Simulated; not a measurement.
Space group R-3m:H (No. 166). a = 2.989 Å, b = 2.989 Å, c = 15.802 Å, α = 90.00°, β = 90.00°, γ = 120.00°
| atom | site | symmetry | x | y | z |
| --- | --- | --- | --- | --- | --- |
| Na | 3b | -3m | 0.6667 | 0.3333 | 0.8333 |
| Cr | 3a | -3m | 0.0000 | 0.0000 | 0.0000 |
| O | 6c | 3m | 0.3333 | 0.6667 | 0.9342 |

Equation of state of this NaCrO₂ structure (not necessarily the ground state), with shape and atoms relaxed at each volume where symmetry leaves them free. Level of theory: DFT r2SCAN, scalar-relativistic, plane waves, PAW.

Plane waves to 500 eV, a k mesh through Γ of 9×9×9 on the computed 4-atom cell and Gaussian smearing (0.02 eV); collinear spin.

```csv
V (Å³/atom),E − E(largest V) (meV/atom),P (GPa),gap on mesh (eV)
9.576,3.49,9.73,2.32
9.882,-9.88,4.46,2.42
10.188,-14.01,0.01,2.52
10.493,-10.32,-3.76,2.60
10.799,0.00,-6.96,2.56
```

Fit a third-order Birch–Murnaghan equation to E(V).

V0 = 10.19 Å³/atom, B0 = 136 GPa, B0' = 4.5.

The state reached may not be the lowest one. The cell holds one magnetic atom, so it can only be ferromagnetic; an antiferromagnetic order may lie lower.

Cost: 5 runs of about 8.1 core-minutes in all, on Arm Neoverse V1 (shared hosts).